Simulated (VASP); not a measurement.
Write the native input for VASP 6.6.1 that does the following.

```yaml
Task: single point
Functional: PBEsol
Potentials_or_basis: VASP PAW PBE potentials, release 64 (Ni, O)
Cutoff: 520 eV
k_mesh: 9 × 9 × 5
Occupations: gaussian, width 0.05 eV
Spin: collinear spin, ferromagnetic start
Starting_moments: "[1.0, 1.0, 0.0, 0.0, 0.0, 0.0] μB"
Hubbard_terms: Ni d U = 5.5 eV
Further_INCAR_settings: ALGO = Normal; EDIFF = 1e-07; NBANDS = 35
```

The structure of NiO2 lies in POSCAR:

```
NiO2
1.0
    0.8303798500     -1.4070497400      4.5253091800
    0.8303798500      1.4070497400      4.5253091800
   -3.2146394200      0.0000000000      9.0506183600
Ni O
2 4
Direct
    0.0000000000      0.0000000000      0.0000000000
    0.0000000000      0.0000000000      0.5000000000
    0.7380000000      0.7380000000      0.3775000000
    0.2620000000      0.2620000000      0.1225000000
    0.7380000000      0.7380000000      0.8775000000
    0.2620000000      0.2620000000      0.6225000000
```

These files were run (other wordings do the same):

INCAR

```
PREC = Accurate
ENCUT = 520
EDIFF = 1E-7
ISMEAR = 0
SIGMA = 0.05
LREAL = False
LASPH = True
NELM = 120
ALGO = Normal
ISIF = 2
LWAVE = False
LCHARG = False
ISPIN = 2
MAGMOM = 1 1 0 0 0 0
LORBIT = 11
LMAXMIX = 4
LDAU = True
LDAUTYPE = 2
LDAUL = 2 -1
LDAUU = 5.5 0
LDAUJ = 0 0
LDAUPRINT = 1
GGA = PS
NBANDS = 35
```

KPOINTS

```
regular mesh
0
Gamma
  9 9 5
```

Potentials or basis: VASP PAW PBE potentials, release 64 (Ni, O).

Run with:

```sh
$ cat potpaw_PBE.64/Ni/POTCAR potpaw_PBE.64/O/POTCAR > POTCAR
$ mpirun -np 1 vasp_std > vasp.out
```

Results of the run:

```yaml
Pressure: -22.8 GPa
Largest_force: 2.342 eV/Å
Band_gap_on_the_k_mesh: 0.92 eV
Net_moment: 0.00 μB per cell
Valence_electrons_inside_the_program's_atomic_spheres: Ni 9.42; O 4.83
```

Caveat: the PAW data sets were made with another functional, which shifts forces and pressure a little; an odd mesh through Γ misses points on the zone boundary, where band edges often lie.

Wall time 25 min on 1 thread of Intel(R) Xeon(R) Platinum 8259CL CPU @ 2.50GHz (Skylake/Cascade Lake) (shared host), peak memory 0.59 GiB.
